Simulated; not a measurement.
## Ta₃W: energy above lowest point against volume scale

All results are calculated. Free energy against uniform scaling of the volume at fixed shape and fractions; periodic cell, basis, potentials, k mesh and filling as listed.

The cell before it is scaled or strained (space group Fm-3m, No. 225):
```
CELL_PARAMETERS angstrom
0.00000 3.27800 3.27800
3.27800 0.00000 3.27800
3.27800 3.27800 0.00000
ATOMIC_POSITIONS crystal
Ta 0.25000 0.25000 0.25000
Ta 0.75000 0.75000 0.75000
Ta 0.50000 0.50000 0.50000
W 0.00000 0.00000 0.00000
```

Settings of every row: functional PBE; dispersion none; potentials PAW; wave cutoff 462.59 eV; density cutoff 1850.4 eV; k mesh 6x6x6; k shift 0x0x0; occupations cold; smearing width 0.1 eV; spin none.

Limits: coarse k mesh, up to 40 meV an atom off; no spin-orbit coupling, which can matter with elements this heavy; the cell comes from a prototype or a list of computed structures and needn't be the stable phase.

```csv
row,volume scale,V (Å³/atom),energy above lowest point (meV/atom)
1,0.9406,16.565,49.7
2,0.9703,17.088,?
3,1,17.612,0
4,1.0297,18.135,9.5
5,1.0594,18.658,37.9
```

Question: what energy above lowest point should row 2 give?

Worked fit of energy above lowest point. Take u = (V_r/V)^(2/3) − 1 with V_r = 17.873 Å³ an atom, which is twice the finite (Eulerian) strain; such expansions in the strain, on which the Birch-Murnaghan equation of state is built, carry the rest volume and the bulk modulus. The shown rows have u = 0.05197, 0.00986, -0.00965, -0.02825. Least squares give energy above lowest point = 2.23 − 496 × u + 27123 × u² meV/atom; a straight line predicts inner rows, each left out in turn, worse (root mean square 27 against 0.079 meV/atom). All shown rows lie on it to the printed digit. Its lowest point lies at u = 0.0091, or V = 17.63 Å³ an atom, and the curvature there gives the bulk modulus at fixed shape and fractions, B = (4/9)(1 + u)² E″(u)/V = 223 GPa. The withheld row has u = 0.0304, so the fit gives 2.23 − 496 × (0.0304) + 27123 × (0.0304)² = 12.2 meV/atom.

The calculation gave 12.4 meV/atom. The fit lies 0.2 meV/atom (1.6 % of the value, 0.4 % of the column's range) below it; its largest miss of a shown row is 0.0 meV/atom.

Timing: 5 timed runs behind this (inputs of 4 atoms) took 1 to 1.2 s of wall time each (median 1.1 s), on one thread of Intel Xeon Platinum 8488C (Sapphire Rapids). The hosts were shared with other jobs. The program was a development build.
